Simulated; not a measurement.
# ZnSe: an axial (c/a) deformation path

Aim: for ZnSe, look for other minima along an axial (c/a) path.

Program: an electronic-structure code. Level of theory: DFT PBE, scalar-relativistic, plane waves, PAW. These are calculated values, not measurements.

1 further run of the same task is left out (set aside as unsound or not needed).

## 1. The structure to begin with

It takes space group P6_3mc (No. 186, hexagonal). The conventional cell has a = 3.980 Å, b = 3.980 Å, c = 6.530 Å, α = 90.00°, β = 90.00°, γ = 120.00°. Around Zn (site symmetry 3m) lie 4 Se at 2.42 to 2.51 Å. Se (site symmetry 3m) has 4 Zn at 2.42 to 2.51 Å as nearest neighbours.

Coordinates:

```cif
data_structure
_symmetry_space_group_name_H-M 'P6_3mc'
_symmetry_Int_Tables_number 186
_cell_length_a 3.9800
_cell_length_b 3.9800
_cell_length_c 6.5300
_cell_angle_alpha 90.000
_cell_angle_beta 90.000
_cell_angle_gamma 120.000
_cell_volume 89.58
loop_
_atom_site_label
_atom_site_type_symbol
_atom_site_symmetry_multiplicity
_atom_site_Wyckoff_symbol
_atom_site_fract_x
_atom_site_fract_y
_atom_site_fract_z
_atom_site_occupancy
Zn1 Zn 2 b 0.33333 0.66667 0.00000 1
Se1 Se 2 b 0.33333 0.66667 0.38500 1
```

No relaxation comes first: the listed cell is the starting point.

## 2. The reference: the undisturbed cell on the scan's mesh

Contents of input.yaml:

```yaml
crystal:
  lattice:
    - [3.9799995206, 0.0, 0.0]
    - [-1.9899997603, 3.4467806919, 0.0]
    - [0.0, 0.0, 6.53]
  atoms:
    - { symbol: Zn, position: [0.3333333333, 0.6666666667, 0.0] }
    - { symbol: Zn, position: [0.6666666667, 0.3333333333, 0.5] }
    - { symbol: Se, position: [0.3333333333, 0.6666666667, 0.385] }
    - { symbol: Se, position: [0.6666666667, 0.3333333333, 0.885] }
basis:
  ecutwfc: 420
kpoints:
  mp_grid: { grid: [9, 9, 6] }
hamiltonian:
  xc: pbe
scf:
  occupations: { method: gaussian, width: 0.05 }
output:
  forces: true
  stress: true
  eigenvalues: true
```

What it wrote, shortened:

```text
Warning: RAYON_NUM_THREADS=1 ignored (pool sized by the plan → 1); use --threads N
[...]
Pseudopotentials: kind: paw
Pseudopotential: Zn, paw, valence charge 12, recommended cutoff 420 eV (normal), Zn.paw
Pseudopotential: Se, paw, valence charge 16, recommended cutoff 420 eV (normal), Se.paw
Functional definition: PBE
[...]
Crystal: 4 atoms, lattice volume = 89.580 Å³
Basis set: ecut = 420 eV, 1761 PW (Γ), exchange–correlation on 54×54×90 points (8 copies of the dense FFT grid, shifted against one another)
Bands: 34, of which v1, the nominal top of the filled ones, is band 28 counted from 1 (27 counted from 0)
Symmetry: 12 space group operations
Space group: P63mc (ITA 186), of the structure as read, at distance tolerance 4.5e-5 Å
k-points: 48 of 486 (time reversal used)
[...]
SCF iter   1: F=—  HF=-17578.983265 eV  |F-HF|=—  |Δ(HF+E_count)|=         —  Δρ=6.55e-4  dr2=4.33e-4  ethr=1.77e-3  ⟨swp⟩=6.1  Hψ=6990  notcnv=0
[...]
SCF iter   7: F=-17578.983210 eV  HF=-17578.983210 eV  |F-HF|=2.89e-8  |Δ(HF+E_count)|=   3.53e-7  Δρ=6.02e-6  dr2=3.62e-8  ethr=1.79e-10  ⟨swp⟩=5.3  Hψ=7467  notcnv=0
[...]
SCF converged after 7 iterations
Free energy (F): -17578.983210 eV
[...]
E sigma→0 (E₀):  -17578.983210 eV
Fermi energy:    7.731099 eV
[...]
--- Forces (eV/Å), atoms counted from 1 ---
  atom   1  Zn     0.00000000    -0.00000000     0.35793924
  atom   2  Zn     0.00000000     0.00000000     0.35793924
  atom   3  Se     0.00000000    -0.00000000    -0.35794140
  atom   4  Se     0.00000000     0.00000000    -0.35794140
[...]
--- Stress (GPa, compression-positive) ---
        4.173405       0.000000      -0.000000
        0.000000       4.173405       0.000000
        0.000000       0.000000       1.950432
  P = ⅓ Tr σ = 3.4324 GPa (34.324 kbar)
--- Band table (eV; the first three rows and the last of 48) ---
[...]
```

Wall time 23 s (1 thread of an Arm CPU, shared host); peak memory 0.38 GiB.

Reference values: F = -17578.9832 eV; pressure 3.43 GPa; largest force 0.358 eV/Å; gap on the mesh 1.43 eV.

## 3. Next: an axial (c/a) deformation path

At fixed volume and fractional coordinates, lengths along (0.000, 0.000, 1.000) are scaled against those across it; ρ is that ratio over its starting value.

## 4. At ρ = 0.850

input.yaml, as its differences from that of step 2:

```diff
@@ -2,5 +2,5 @@
   lattice:
-    - [3.9799995206, 0.0, 0.0]
-    - [-1.9899997603, 3.4467806919, 0.0]
-    - [0.0, 0.0, 6.53]
+    - [4.201554918, 0.0, 0.0]
+    - [-2.100777459, 3.6386532944, 0.0]
+    - [0.0, 0.0, 5.8594807491]
   atoms:
```

What it wrote, shortened:

```text
Warning: RAYON_NUM_THREADS=1 ignored (pool sized by the plan → 1); use --threads N
[...]
[... 4 set-up lines as earlier in the session ...]
[...]
Crystal: 4 atoms, lattice volume = 89.580 Å³
Basis set: ecut = 420 eV, 1693 PW (Γ), exchange–correlation on 60×60×80 points (8 copies of the dense FFT grid, shifted against one another)
Bands: 34, of which v1, the nominal top of the filled ones, is band 28 counted from 1 (27 counted from 0)
[... 2 set-up lines as earlier in the session ...]
k-points: 48 of 486 (time reversal used)
[...]
SCF iter   1: F=—  HF=-17578.467220 eV  |F-HF|=—  |Δ(HF+E_count)|=         —  Δρ=6.64e-4  dr2=3.58e-4  ethr=1.77e-3  ⟨swp⟩=6.1  Hψ=7078  notcnv=0
[...]
SCF iter   7: F=-17578.467309 eV  HF=-17578.467309 eV  |F-HF|=7.12e-8  |Δ(HF+E_count)|=   5.86e-7  Δρ=6.05e-6  dr2=4.81e-8  ethr=1.79e-10  ⟨swp⟩=5.1  Hψ=7091  notcnv=0
[...]
SCF converged after 7 iterations
Free energy (F): -17578.467309 eV
[...]
E sigma→0 (E₀):  -17578.467309 eV
Fermi energy:    7.653753 eV
[...]
--- Forces (eV/Å), atoms counted from 1 ---
  atom   1  Zn     0.00000000    -0.00000000    -1.29297868
  atom   2  Zn     0.00000000     0.00000000    -1.29297868
  atom   3  Se     0.00000000    -0.00000000     1.29302230
  atom   4  Se    -0.00000000     0.00000000     1.29302230
[...]
--- Stress (GPa, compression-positive) ---
       -1.539023       0.000000      -0.000000
       -0.000000      -1.539023       0.000000
       -0.000000       0.000000      19.382744
  P = ⅓ Tr σ = 5.4349 GPa (54.349 kbar)
--- Band table (eV; the first three rows and the last of 48) ---
[...]
```

It took 24 s on 1 thread of an Arm CPU, shared host; peak memory 0.38 GiB.

## 5. Point ρ = 1.200

input.yaml, as its differences from that of step 4:

```diff
@@ -2,5 +2,5 @@
   lattice:
-    - [4.201554918, 0.0, 0.0]
-    - [-2.100777459, 3.6386532944, 0.0]
-    - [0.0, 0.0, 5.8594807491]
+    - [3.7453229438, 0.0, 0.0]
+    - [-1.8726614719, 3.2435448147, 0.0]
+    - [0.0, 0.0, 7.3739583223]
   atoms:
```

What it wrote, shortened:

```text
Warning: RAYON_NUM_THREADS=1 ignored (pool sized by the plan → 1); use --threads N
[...]
[... 4 set-up lines as earlier in the session ...]
[...]
Crystal: 4 atoms, lattice volume = 89.580 Å³
Basis set: ecut = 420 eV, 1765 PW (Γ), exchange–correlation on 54×54×100 points (8 copies of the dense FFT grid, shifted against one another)
Bands: 34, of which v1, the nominal top of the filled ones, is band 28 counted from 1 (27 counted from 0)
[... 2 set-up lines as earlier in the session ...]
k-points: 48 of 486 (time reversal used)
[...]
SCF iter   1: F=—  HF=-17578.229891 eV  |F-HF|=—  |Δ(HF+E_count)|=         —  Δρ=8.25e-4  dr2=7.33e-4  ethr=1.77e-3  ⟨swp⟩=6.0  Hψ=7034  notcnv=0  defer=4
[...]
SCF iter   7: F=-17578.229895 eV  HF=-17578.229895 eV  |F-HF|=3.83e-8  |Δ(HF+E_count)|=   5.36e-7  Δρ=4.80e-6  dr2=2.76e-8  ethr=1.79e-10  ⟨swp⟩=5.7  Hψ=6973  notcnv=0
[...]
SCF converged after 7 iterations
Free energy (F): -17578.229895 eV
[...]
E sigma→0 (E₀):  -17578.229895 eV
Fermi energy:    7.782475 eV
[...]
--- Forces (eV/Å), atoms counted from 1 ---
  atom   1  Zn     0.00000000     0.00000000     0.85957808
  atom   2  Zn    -0.00000000    -0.00000000     0.85957808
  atom   3  Se     0.00000000     0.00000000    -0.85962433
  atom   4  Se     0.00000000    -0.00000000    -0.85962433
[...]
--- Stress (GPa, compression-positive) ---
       14.456336      -0.000000      -0.000000
       -0.000000      14.456336       0.000000
       -0.000000       0.000000      -4.262608
  P = ⅓ Tr σ = 8.2167 GPa (82.167 kbar)
--- Band table (eV; the first three rows and the last of 48) ---
[...]
```

It took 25 s on 1 thread of an Arm CPU, shared host; peak memory 0.38 GiB.

## 6. Point ρ = 0.920

input.yaml, as its differences from that of step 5:

```diff
@@ -2,5 +2,5 @@
   lattice:
-    - [3.7453229438, 0.0, 0.0]
-    - [-1.8726614719, 3.2435448147, 0.0]
-    - [0.0, 0.0, 7.3739583223]
+    - [4.0921707234, 0.0, 0.0]
+    - [-2.0460853617, 3.5439238031, 0.0]
+    - [0.0, 0.0, 6.1769165325]
   atoms:
```

What it wrote, shortened:

```text
Warning: RAYON_NUM_THREADS=1 ignored (pool sized by the plan → 1); use --threads N
[...]
[... 4 set-up lines as earlier in the session ...]
[...]
Crystal: 4 atoms, lattice volume = 89.580 Å³
Basis set: ecut = 420 eV, 1725 PW (Γ), exchange–correlation on 60×60×90 points (8 copies of the dense FFT grid, shifted against one another)
Bands: 34, of which v1, the nominal top of the filled ones, is band 28 counted from 1 (27 counted from 0)
[... 2 set-up lines as earlier in the session ...]
k-points: 48 of 486 (time reversal used)
[...]
SCF iter   1: F=—  HF=-17578.893530 eV  |F-HF|=—  |Δ(HF+E_count)|=         —  Δρ=6.06e-4  dr2=3.53e-4  ethr=1.77e-3  ⟨swp⟩=6.1  Hψ=7051  notcnv=0
[...]
SCF iter   7: F=-17578.893537 eV  HF=-17578.893537 eV  |F-HF|=2.27e-8  |Δ(HF+E_count)|=   2.81e-7  Δρ=7.16e-6  dr2=3.29e-8  ethr=1.79e-10  ⟨swp⟩=5.1  Hψ=7867  notcnv=0
[...]
SCF converged after 7 iterations
Free energy (F): -17578.893537 eV
[...]
E sigma→0 (E₀):  -17578.893537 eV
Fermi energy:    7.783908 eV
[...]
--- Forces (eV/Å), atoms counted from 1 ---
  atom   1  Zn     0.00000000    -0.00000000    -0.26462291
  atom   2  Zn    -0.00000000     0.00000000    -0.26462291
  atom   3  Se    -0.00000000    -0.00000000     0.26465275
  atom   4  Se     0.00000000     0.00000000     0.26465275
[...]
--- Stress (GPa, compression-positive) ---
        0.772244       0.000000       0.000000
        0.000000       0.772244       0.000000
        0.000000      -0.000000       9.171519
  P = ⅓ Tr σ = 3.5720 GPa (35.720 kbar)
--- Band table (eV; the first three rows and the last of 48) ---
[...]
```

It took 23 s on 1 thread of an Arm CPU, shared host; peak memory 0.38 GiB.

## 7. At ρ = 1.100

input.yaml, as its differences from that of step 6:

```diff
@@ -2,5 +2,5 @@
   lattice:
-    - [4.0921707234, 0.0, 0.0]
-    - [-2.0460853617, 3.5439238031, 0.0]
-    - [0.0, 0.0, 6.1769165325]
+    - [3.8555421741, 0.0, 0.0]
+    - [-1.927771087, 3.3389974681, 0.0]
+    - [0.0, 0.0, 6.9583826061]
   atoms:
```

What it wrote, shortened:

```text
[...]
SCF converged after 7 iterations
Free energy (F): -17578.727785 eV
[...]
E sigma→0 (E₀):  -17578.727785 eV
Fermi energy:    7.760568 eV
[...]
--- Forces (eV/Å), atoms counted from 1 ---
  atom   1  Zn    -0.00000000    -0.00000000     0.70760320
  atom   2  Zn     0.00000000     0.00000000     0.70760320
  atom   3  Se    -0.00000000    -0.00000000    -0.70764530
  atom   4  Se     0.00000000     0.00000000    -0.70764530
[...]
--- Stress (GPa, compression-positive) ---
        9.113806       0.000000       0.000000
        0.000000       9.113806       0.000000
        0.000000       0.000000      -2.644702
  P = ⅓ Tr σ = 5.1943 GPa (51.943 kbar)
--- Band table (eV; the first three rows and the last of 48) ---
[...]
```

Wall time 23 s (1 thread of an Arm CPU, shared host); peak memory 0.38 GiB.

## 8. Point ρ = 0.960

input.yaml, as its differences from that of step 7:

```diff
@@ -2,5 +2,5 @@
   lattice:
-    - [3.8555421741, 0.0, 0.0]
-    - [-1.927771087, 3.3389974681, 0.0]
-    - [0.0, 0.0, 6.9583826061]
+    - [4.0345268378, 0.0, 0.0]
+    - [-2.0172634189, 3.4940027338, 0.0]
+    - [0.0, 0.0, 6.354684645]
   atoms:
```

What it wrote, shortened:

```text
Warning: RAYON_NUM_THREADS=1 ignored (pool sized by the plan → 1); use --threads N
[...]
[... 4 set-up lines as earlier in the session ...]
[...]
Crystal: 4 atoms, lattice volume = 89.580 Å³
Basis set: ecut = 420 eV, 1773 PW (Γ), exchange–correlation on 54×54×90 points (8 copies of the dense FFT grid, shifted against one another)
Bands: 34, of which v1, the nominal top of the filled ones, is band 28 counted from 1 (27 counted from 0)
[... 2 set-up lines as earlier in the session ...]
k-points: 48 of 486 (time reversal used)
[...]
SCF iter   1: F=—  HF=-17578.980488 eV  |F-HF|=—  |Δ(HF+E_count)|=         —  Δρ=6.28e-4  dr2=3.90e-4  ethr=1.77e-3  ⟨swp⟩=5.9  Hψ=6939  notcnv=0
[...]
SCF iter   7: F=-17578.980473 eV  HF=-17578.980473 eV  |F-HF|=4.59e-8  |Δ(HF+E_count)|=   2.97e-8  Δρ=9.07e-6  dr2=3.85e-8  ethr=1.79e-10  ⟨swp⟩=6.5  Hψ=6643  notcnv=0
[...]
SCF converged after 7 iterations
Free energy (F): -17578.980473 eV
[...]
E sigma→0 (E₀):  -17578.980473 eV
Fermi energy:    7.771492 eV
[...]
--- Forces (eV/Å), atoms counted from 1 ---
  atom   1  Zn     0.00000000    -0.00000000     0.10093361
  atom   2  Zn    -0.00000000     0.00000000     0.10093361
  atom   3  Se    -0.00000000    -0.00000000    -0.10092671
  atom   4  Se     0.00000000     0.00000000    -0.10092671
[...]
--- Stress (GPa, compression-positive) ---
        2.393119      -0.000000      -0.000000
        0.000000       2.393119       0.000000
        0.000000       0.000000       5.067453
  P = ⅓ Tr σ = 3.2846 GPa (32.846 kbar)
--- Band table (eV; the first three rows and the last of 48) ---
[...]
```

It took 22 s on 1 thread of an Arm CPU, shared host; peak memory 0.37 GiB.

## 9. Point ρ = 1.050

input.yaml, as its differences from that of step 8:

```diff
@@ -2,5 +2,5 @@
   lattice:
-    - [4.0345268378, 0.0, 0.0]
-    - [-2.0172634189, 3.4940027338, 0.0]
-    - [0.0, 0.0, 6.354684645]
+    - [3.9157947526, 0.0, 0.0]
+    - [-1.9578973763, 3.3911777318, 0.0]
+    - [0.0, 0.0, 6.7458919486]
   atoms:
```

What it wrote, shortened:

```text
[...]
SCF converged after 7 iterations
Free energy (F): -17578.894645 eV
[...]
E sigma→0 (E₀):  -17578.894645 eV
Fermi energy:    7.740285 eV
[...]
--- Forces (eV/Å), atoms counted from 1 ---
  atom   1  Zn     0.00000000     0.00000000     0.57204715
  atom   2  Zn     0.00000000    -0.00000000     0.57204715
  atom   3  Se    -0.00000000     0.00000000    -0.57208315
  atom   4  Se    -0.00000000    -0.00000000    -0.57208315
[...]
--- Stress (GPa, compression-positive) ---
        6.572276       0.000000      -0.000000
        0.000000       6.572276       0.000000
       -0.000000       0.000000      -0.830300
  P = ⅓ Tr σ = 4.1048 GPa (41.048 kbar)
--- Band table (eV; the first three rows and the last of 48) ---
[...]
```

Run time: 23 s. Hardware: 1 thread of an Arm CPU, shared host; peak memory 0.38 GiB.

## 10. The scan collected

The scan, with free energies counted from the undisturbed cell:

| ρ | ΔE (meV/atom) | pressure (GPa) | gap on the mesh (eV) | space group |
| --- | --- | --- | --- | --- |
| 0.850 | 129.0 | 5.4 | 1.14 | P6_3mc |
| 0.920 | 22.4 | 3.6 | 1.30 | P6_3mc |
| 0.960 | 0.7 | 3.3 | 1.35 | P6_3mc |
| 1.000 | 0.0 | 3.4 | 1.43 | P6_3mc |
| 1.050 | 22.1 | 4.1 | 1.39 | P6_3mc |
| 1.100 | 63.9 | 5.2 | 1.27 | P6_3mc |
| 1.200 | 188.3 | 8.2 | 0.93 | P6_3mc |

## 11. Summary of results

```
     quantity                        value
highest point  188.3 meV/atom at ρ = 1.200
```

**Reading.** The undisturbed cell stays the lowest of the sampled points. No sampled point inside the path is a dip, apart from those named. The gap on the mesh stays between 0.93 and 1.43 eV.
